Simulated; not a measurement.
# VIr3: one cell, many SCF starts

How much does the result for VIr3 depend on the starting moments? The same cell is run from several starts. We look at VIr₃: its deposited structure (space group Pm-3m), with 4 atoms per cell. Source: COD entry 1538096.

Computed with an electronic-structure code (DFT PBE, PAW, plane waves, scalar-relativistic, unless a step's input says otherwise).

## (1) The system as given

Symmetry: Pm-3m, No. 221, cubic system. The conventional cell has a = 3.810 Å, b = 3.810 Å, c = 3.810 Å, α = 90.00°, β = 90.00°, γ = 90.00°. V (site symmetry m-3m) is surrounded by 12 Ir at 2.69 Å. Around Ir (site symmetry 4/mmm) lie 4 V at 2.69 Å and 8 Ir at 2.69 Å.

Coordinates:

```cif
data_structure
_symmetry_space_group_name_H-M 'Pm-3m'
_symmetry_Int_Tables_number 221
_cell_length_a 3.8100
_cell_length_b 3.8100
_cell_length_c 3.8100
_cell_angle_alpha 90.000
_cell_angle_beta 90.000
_cell_angle_gamma 90.000
_cell_volume 55.31
loop_
_atom_site_label
_atom_site_type_symbol
_atom_site_symmetry_multiplicity
_atom_site_Wyckoff_symbol
_atom_site_fract_x
_atom_site_fract_y
_atom_site_fract_z
_atom_site_occupancy
V1 V 1 a 0.00000 0.00000 0.00000 1
Ir1 Ir 3 c 0.00000 0.50000 0.50000 1
```

Labels such as Ir4 number the atoms in the order of the input file.

First come: parallel moments, plain SCF; opposed moments +-+-, plain SCF; no spin polarisation; spin on, no moments given (the program may seed its own), plain SCF. Further starts follow from what these give.

A plain SCF has the search for lower states switched off and ends at the first converged state. Ends within 0.2 meV/atom and 0.1 μB count as one state.

Site moments are integrals over atomic spheres and don't add up to the total.

## (2) Parallel moments, plain SCF

File input.yaml:

```yaml
crystal:
  lattice:
    - [3.81, 0.0, 0.0]
    - [0.0, 3.81, 0.0]
    - [0.0, 0.0, 3.81]
  atoms:
    - { symbol: V, position: [0.0, 0.0, 0.0], spin: 2.0 }
    - { symbol: Ir, position: [0.0, 0.5, 0.5], spin: 1.0 }
    - { symbol: Ir, position: [0.5, 0.0, 0.5], spin: 1.0 }
    - { symbol: Ir, position: [0.5, 0.5, 0.0], spin: 1.0 }
magnetization:
  spin_polarized: true
hamiltonian:
  xc: pbe
  pseudopotentials: { kind: paw }
basis:
  ecutwfc: 420
kpoints:
  mp_grid: { grid: [6, 6, 6] }
scf:
  occupations: { method: fermi_dirac, width: 0.1 }
  lower_state_search: "off"
output:
  forces: true
  stress: true
```

The log of the run, cut to the lines that bear on the results:

```text
[...]
Pseudopotentials: kind: paw
Pseudopotential: V, paw, valence charge 13, recommended cutoff 420 eV (normal), V.paw
Pseudopotential: Ir, paw, valence charge 17, recommended cutoff 420 eV (normal), Ir.paw
Functional definition: PBE
[...]
Crystal: 4 atoms, lattice volume = 55.306 Å³
Basis set: ecut = 420 eV, 1045 PW (Γ), exchange–correlation on 54×54×54 points (8 copies of the dense FFT grid, shifted against one another)
Bands: 42, of which v1, the nominal top of the filled ones, is band 32 counted from 1 (31 counted from 0)
Symmetry: 48 space group operations
Space group: Pm-3m (ITA 221), of the structure as read, at distance tolerance 3.8e-5 Å
Magnetic group: BNS 221.92 (UNI 1594), of the structure as read, at distance tolerance 3.8e-5 Å
k-points: 20 of 216
[...]
Starting moments: Σ|m| = 5 μB on 4 of 4 sites
[...]
SCF iter   1: F=—  HF=-38721.651986 eV  |F-HF|=—  |Δ(HF+E_count)|=         —  Δρ=1.07e-1 (↑1.07e-1 ↓9.15e-2)  dr2=2.71e1  dr2_m=1.57e0  M=1.762 μB ∫|m|=1.806 μB  β_m=0.30  ethr=3.10e-3  ⟨swp⟩=5.0  Hψ=5186  notcnv=0  defer=1
[...]
spin=Collinear: Kerker preconditioning applied to the charge; magnetization (m = ρ↑ − ρ↓) channel mixes plain (no charge-response kernel on spin).
[...]
spin-set hold released at iteration 7 (site moments contracting): the magnetisation degrees of freedom join the quasi-Newton model from the next iteration; the mixer history was flushed
[...]
SCF iter  17: F=-38720.302633 eV  HF=-38720.302633 eV  |F-HF|=1.05e-9  |Δ(HF+E_count)|=  6.77e-10  Δρ=5.79e-7 (↑5.67e-7 ↓5.79e-7)  dr2=1.18e-9  dr2_m=1.89e-12  M=0.000 μB ∫|m|=0.000 μB  ethr=2.12e-11  ⟨swp⟩=1.0  Hψ=3532  notcnv=0
WARN: the starting moments were not kept: the SCF closed with an absolute magnetisation of 3.5e-6 μB, where they sum to 5 μB in size (4 sites). That is at most 0.1 of that sum. Measured as dr2_m measures the in/out step, that magnetisation stands 1.2e-12 eV from none, at or under the [...]
SCF converged after 17 iterations
Magnetization: 0.0000 μB (32.0000 up, 32.0000 down)
Absolute magnetization: 0.0000 μB (∫|ρ↑−ρ↓|, with the PAW one-centre terms)
Spin contamination: 0.0000 ħ² per cell (⟨S²⟩ above its minimum at these occupations)
Per-site moments (μB) at R_I (Å): [(-8.070116417472558e-7, 1.1113066949823078), (6.653179456274851e-7, 1.1113066949823078), (6.653179458786611e-7, 1.1113066949823078), (6.653179457642433e-7, 1.1113066949823078)]
Free energy (F): -38720.302633 eV
[...]
E sigma→0 (E₀):  -38720.261981 eV
Entropy (-TS):   -0.081304 eV (-20.326 meV/atom)
Fermi energy:    23.844443 eV
[...]
--- Forces (eV/Å), atoms counted from 1 ---
  atom   1  V     -0.00000000     0.00000000     0.00000000
  atom   2  Ir     0.00000000     0.00000000     0.00000000
  atom   3  Ir    -0.00000000    -0.00000000     0.00000000
  atom   4  Ir    -0.00000000    -0.00000000    -0.00000000
[...]
--- Stress (GPa, compression-positive) ---
        6.461480       0.000000       0.000000
        0.000000       6.461480       0.000000
        0.000000       0.000000       6.461480
  P = ⅓ Tr σ = 6.4615 GPa (64.615 kbar)
```

Wall time 6 s (2 threads of an x86-64 CPU, shared host); peak memory 0.44 GiB.

The state reached is non-magnetic, no gap on the k-mesh.

## (3) Opposed moments +-+-, plain SCF

input.yaml, as its differences from that of step 2:

```diff
@@ -7,5 +7,5 @@
     - { symbol: V, position: [0.0, 0.0, 0.0], spin: 2.0 }
-    - { symbol: Ir, position: [0.0, 0.5, 0.5], spin: 1.0 }
+    - { symbol: Ir, position: [0.0, 0.5, 0.5], spin: -1.0 }
     - { symbol: Ir, position: [0.5, 0.0, 0.5], spin: 1.0 }
-    - { symbol: Ir, position: [0.5, 0.5, 0.0], spin: 1.0 }
+    - { symbol: Ir, position: [0.5, 0.5, 0.0], spin: -1.0 }
 magnetization:
```

The log of the run, cut to the lines that bear on the results:

```text
[... 12 lines as in an earlier run ...]
Symmetry: 16 space group operations
Space group: P4/mmm (ITA 123), of the structure as read, at distance tolerance 3.8e-5 Å
Magnetic group: BNS 123.339 (UNI 999), of the structure as read, at distance tolerance 3.8e-5 Å
k-points: 40 of 216
[... 6 lines as in an earlier run ...]
Starting moments: Σ|m| = 5 μB on 4 of 4 sites
[... 2 lines as in an earlier run ...]
SCF iter   1: F=—  HF=-38721.903635 eV  |F-HF|=—  |Δ(HF+E_count)|=         —  Δρ=1.08e-1 (↑7.46e-2 ↓1.08e-1)  dr2=2.62e1  dr2_m=1.04e0  M=0.863 μB ∫|m|=2.500 μB  β_m=0.30  ethr=3.10e-3  ⟨swp⟩=5.0  Hψ=10521  notcnv=0  defer=6
[...]
[... 1 line as in an earlier run ...]
[...]
spin-set hold released at iteration 7 (site moments contracting): the magnetisation degrees of freedom join the quasi-Newton model from the next iteration; the mixer history was flushed
[...]
SCF iter  18: F=-38720.302633 eV  HF=-38720.302633 eV  |F-HF|=3.93e-10  |Δ(HF+E_count)|=  1.89e-10  Δρ=4.32e-7 (↑4.32e-7 ↓3.57e-7)  dr2=4.52e-10  dr2_m=1.61e-11  M=0.000 μB ∫|m|=0.000 μB  ethr=3.21e-11  ⟨swp⟩=1.2  Hψ=7097  notcnv=0
WARN: the starting moments were not kept: the SCF closed with an absolute magnetisation of 5.9e-6 μB, where they sum to 5 μB in size (4 sites). That is at most 0.1 of that sum. Measured as dr2_m measures the in/out step, that magnetisation stands 9.9e-12 eV from none, at or under the [...]
SCF converged after 18 iterations
Magnetization: 0.0000 μB (32.0000 up, 32.0000 down)
Absolute magnetization: 0.0000 μB (∫|ρ↑−ρ↓|, with the PAW one-centre terms)
Spin contamination: 0.0000 ħ² per cell (⟨S²⟩ above its minimum at these occupations)
Per-site moments (μB) at R_I (Å): [(2.598744425671912e-6, 1.1113066949823078), (-2.7289402868774306e-7, 1.1113066949823078), (1.6638653961253777e-7, 1.1113066949823078), (-2.728940286373288e-7, 1.1113066949823078)]
Free energy (F): -38720.302633 eV
[...]
E sigma→0 (E₀):  -38720.261981 eV
Entropy (-TS):   -0.081305 eV (-20.326 meV/atom)
Fermi energy:    23.844442 eV
[... 26 lines left out: energy terms, forces, stress ...]
```

Wall time 11 s (2 threads of an x86-64 CPU, shared host); peak memory 0.52 GiB.

This is the state of step 2 again (non-magnetic), after 18 iterations.

## (4) No spin polarisation

File input.yaml:

```yaml
crystal:
  lattice:
    - [3.81, 0.0, 0.0]
    - [0.0, 3.81, 0.0]
    - [0.0, 0.0, 3.81]
  atoms:
    - { symbol: V, position: [0.0, 0.0, 0.0] }
    - { symbol: Ir, position: [0.0, 0.5, 0.5] }
    - { symbol: Ir, position: [0.5, 0.0, 0.5] }
    - { symbol: Ir, position: [0.5, 0.5, 0.0] }
hamiltonian:
  xc: pbe
  pseudopotentials: { kind: paw }
basis:
  ecutwfc: 420
kpoints:
  mp_grid: { grid: [6, 6, 6] }
scf:
  occupations: { method: fermi_dirac, width: 0.1 }
  lower_state_search: "off"
output:
  forces: true
  stress: true
```

The log of the run, cut to the lines that bear on the results:

```text
[... 11 lines as in an earlier run ...]
Bands: 39, of which v1, the nominal top of the filled ones, is band 32 counted from 1 (31 counted from 0)
[... 8 lines as in an earlier run ...]
[...]
[... 2 lines as in an earlier run ...]
SCF iter   1: F=—  HF=-38720.306555 eV  |F-HF|=—  |Δ(HF+E_count)|=         —  Δρ=1.20e-2  dr2=1.23e-1  ethr=1.77e-3  ⟨swp⟩=4.8  Hψ=2439  notcnv=0
[...]
SCF iter   6: F=-38720.302633 eV  HF=-38720.302633 eV  |F-HF|=7.57e-8  |Δ(HF+E_count)|=   6.34e-8  Δρ=1.01e-5  dr2=9.48e-8  ethr=1.56e-10  ⟨swp⟩=4.0  Hψ=2428  notcnv=0
[...]
SCF converged after 6 iterations
Free energy (F): -38720.302633 eV
[...]
E sigma→0 (E₀):  -38720.261984 eV
Entropy (-TS):   -0.081299 eV (-20.325 meV/atom)
Fermi energy:    23.844458 eV
[... 26 lines left out: energy terms, forces, stress ...]
```

It took 1.5 s on 2 threads of an x86-64 CPU, shared host; peak memory 0.43 GiB.

This is the state of step 2 again (non-magnetic), after 6 iterations.

## (5) Spin on, no moments given (the program may seed its own), plain SCF

input.yaml, as its differences from that of step 4:

```diff
@@ -23 +23,3 @@
   stress: true
+magnetization:
+  spin_polarized: true
```

The log of the run, cut to the lines that bear on the results:

```text
band count auto-derived: 42 (N_el = 64.0; filled up to band 32; 39 by the electrons, moments and atoms)
[... 23 lines as in an earlier run ...]
SCF iter   1: F=—  HF=-38724.012092 eV  |F-HF|=—  |Δ(HF+E_count)|=         —  Δρ=1.29e-1 (↑1.29e-1 ↓1.29e-1)  dr2=6.46e1  dr2_m=0.00e0  M=0.000 μB ∫|m|=0.000 μB  β_m=0.30  ethr=3.10e-3  ⟨swp⟩=4.8  Hψ=2646  notcnv=0  defer=5
[...]
[... 1 line as in an earlier run ...]
[...]
SCF iter  18: F=-38720.302633 eV  HF=-38720.302633 eV  |F-HF|=1.03e-8  |Δ(HF+E_count)|=   3.62e-8  Δρ=1.88e-6 (↑1.88e-6 ↓1.88e-6)  dr2=1.24e-8  dr2_m=0.00e0  M=0.000 μB ∫|m|=0.000 μB  ethr=1.56e-10  ⟨swp⟩=2.2  Hψ=2372  notcnv=0
[...]
this state was not tested for a lower state beside it, because too few of the mixer's solves of this state at the end of the SCF gave a reading for the test (the SCF was short, the solves that were read can be of a state that the SCF has left, the mixer's history had been emptied shortly [...]
SCF converged after 18 iterations
Magnetization: 0.0000 μB (32.0000 up, 32.0000 down)
Absolute magnetization: 0.0000 μB (∫|ρ↑−ρ↓|)
Spin contamination: 0.0000 ħ² per cell (⟨S²⟩ above its minimum at these occupations)
Per-site moments (μB) at R_I (Å): [(0.0, 1.1113066949823078), (0.0, 1.1113066949823078), (0.0, 1.1113066949823078), (0.0, 1.1113066949823078)]
Free energy (F): -38720.302633 eV
[...]
E sigma→0 (E₀):  -38720.261982 eV
Entropy (-TS):   -0.081303 eV (-20.326 meV/atom)
Fermi energy:    23.844450 eV
[... 26 lines left out: energy terms, forces, stress ...]
```

Wall time 4.7 s (2 threads of an x86-64 CPU, shared host); peak memory 0.45 GiB.

The run ends in the same state as step 2 (non-magnetic); it took 18 iterations.

## (6) Parallel moments scaled by 1.5, plain SCF

File input.yaml:

```yaml
crystal:
  lattice:
    - [3.81, 0.0, 0.0]
    - [0.0, 3.81, 0.0]
    - [0.0, 0.0, 3.81]
  atoms:
    - { symbol: V, position: [0.0, 0.0, 0.0], spin: 3.0 }
    - { symbol: Ir, position: [0.0, 0.5, 0.5], spin: 1.5 }
    - { symbol: Ir, position: [0.5, 0.0, 0.5], spin: 1.5 }
    - { symbol: Ir, position: [0.5, 0.5, 0.0], spin: 1.5 }
magnetization:
  spin_polarized: true
hamiltonian:
  xc: pbe
  pseudopotentials: { kind: paw }
basis:
  ecutwfc: 420
kpoints:
  mp_grid: { grid: [6, 6, 6] }
scf:
  occupations: { method: fermi_dirac, width: 0.1 }
  lower_state_search: "off"
output:
  forces: true
  stress: true
```

The log of the run, cut to the lines that bear on the results:

```text
[... 11 lines as in an earlier run ...]
Bands: 43, of which v1, the nominal top of the filled ones, is band 32 counted from 1 (31 counted from 0)
[... 10 lines as in an earlier run ...]
Starting moments: Σ|m| = 7.5 μB on 4 of 4 sites
[... 2 lines as in an earlier run ...]
SCF iter   1: F=—  HF=-38720.726178 eV  |F-HF|=—  |Δ(HF+E_count)|=         —  Δρ=1.23e-1 (↑1.23e-1 ↓1.17e-1)  dr2=2.84e1  dr2_m=3.65e0  M=2.634 μB ∫|m|=2.654 μB  β_m=0.30  ethr=3.10e-3  ⟨swp⟩=5.6  Hψ=5424  notcnv=0  defer=8
[...]
[... 1 line as in an earlier run ...]
[...]
spin-set hold released at iteration 7 (site moments contracting): the magnetisation degrees of freedom join the quasi-Newton model from the next iteration; the mixer history was flushed
[...]
SCF iter  17: F=-38720.302633 eV  HF=-38720.302633 eV  |F-HF|=6.91e-9  |Δ(HF+E_count)|=   2.45e-9  Δρ=1.55e-6 (↑1.55e-6 ↓1.39e-6)  dr2=7.27e-9  dr2_m=4.36e-12  M=-0.000 μB ∫|m|=0.000 μB  ethr=4.01e-11  ⟨swp⟩=1.6  Hψ=3776  notcnv=0
WARN: the starting moments were not kept: the SCF closed with an absolute magnetisation of 7.0e-6 μB, where they sum to 7.5 μB in size (4 sites). That is at most 0.1 of that sum. Measured as dr2_m measures the in/out step, that magnetisation stands 1.6e-11 eV from none, at or under the [...]
SCF converged after 17 iterations
Magnetization: -0.0000 μB (32.0000 up, 32.0000 down)
Absolute magnetization: 0.0000 μB (∫|ρ↑−ρ↓|, with the PAW one-centre terms)
Spin contamination: 0.0000 ħ² per cell (⟨S²⟩ above its minimum at these occupations)
Per-site moments (μB) at R_I (Å): [(-4.063753453669963e-6, 1.1113066949823078), (8.19170300887835e-7, 1.1113066949823078), (8.191703009831492e-7, 1.1113066949823078), (8.191703008947229e-7, 1.1113066949823078)]
Free energy (F): -38720.302633 eV
[...]
E sigma→0 (E₀):  -38720.261980 eV
Entropy (-TS):   -0.081307 eV (-20.327 meV/atom)
Fermi energy:    23.844437 eV
[... 26 lines left out: energy terms, forces, stress ...]
```

Wall time 6.3 s (2 threads of an x86-64 CPU, shared host); peak memory 0.44 GiB.

Nothing new: the 17 iterations lead to the state found in step 2 (non-magnetic).

## (7) The runs side by side

```tsv
step	iterations	state	moments of V1 Ir2 Ir3 Ir4 (μB)	total (μB)	gap (eV)	pressure (GPa)	above lowest (meV/atom)
2	17	1	0.00 0.00 0.00 0.00	0.00	none	6.5	0.0
3	18	1	0.00 0.00 0.00 0.00	0.00	none	6.5	0.0
4	6	1	0.00 0.00 0.00 0.00	0.00	none	6.5	0.0
5	18	1	0.00 0.00 0.00 0.00	0.00	none	6.5	0.0
6	17	1	0.00 0.00 0.00 0.00	0.00	none	6.5	0.0
```

States are numbered from the lowest. Starts by step: 2 parallel moments, plain SCF; 3 opposed moments +-+-, plain SCF; 4 no spin polarisation; 5 spin on, no moments given (the program may seed its own), plain SCF; 6 parallel moments scaled by 1.5, plain SCF.

The 5 runs of this session took 29 s in all, from 1.5 s to 11 s each.

Decimal logarithm of the largest residual (eV) by iteration, counted through all cycles of a run:

```tsv
iteration	step 2	step 3	step 4	step 5	step 6
1	1.4	1.4	-0.9	1.8	1.5
2	0.9	0.8	-1.5	1.2	0.9
3	0.0	-0.1	-4.1	0.5	0.3
4	0.5	0.3	-5.3	1.1	0.4
5	-0.4	-0.4	-6.5	1.0	-0.1
6	-0.5	-0.5	-7.0	0.4	-0.3
7	-0.9	-0.9	-	1.0	-0.6
9	-0.8	-1.2	-	-0.5	-1.5
10	-2.2	-2.2	-	-0.2	-1.4
12	-3.3	-2.8	-	-1.5	-3.7
13	-5.1	-3.4	-	-2.7	-4.3
15	-6.5	-4.4	-	-3.8	-6.1
16	-7.9	-6.4	-	-4.8	-7.6
18	-	-9.3	-	-7.9	-
```

## (8) What came out

| quantity | value |
| --- | --- |
| distinct states | 1 from 5 converged runs |
| lowest state | non-magnetic |
| total moment | 0.00 μB per cell |
| gap on the k-mesh | none |
| pressure | 6.5 GPa |
| largest force | 0.000 eV/Å |

The 5 converged runs end in 1 distinct state. Spin polarisation gains nothing here: every starting moment dies out. The search isn't exhaustive: larger magnetic cells and non-collinear orders weren't tried.
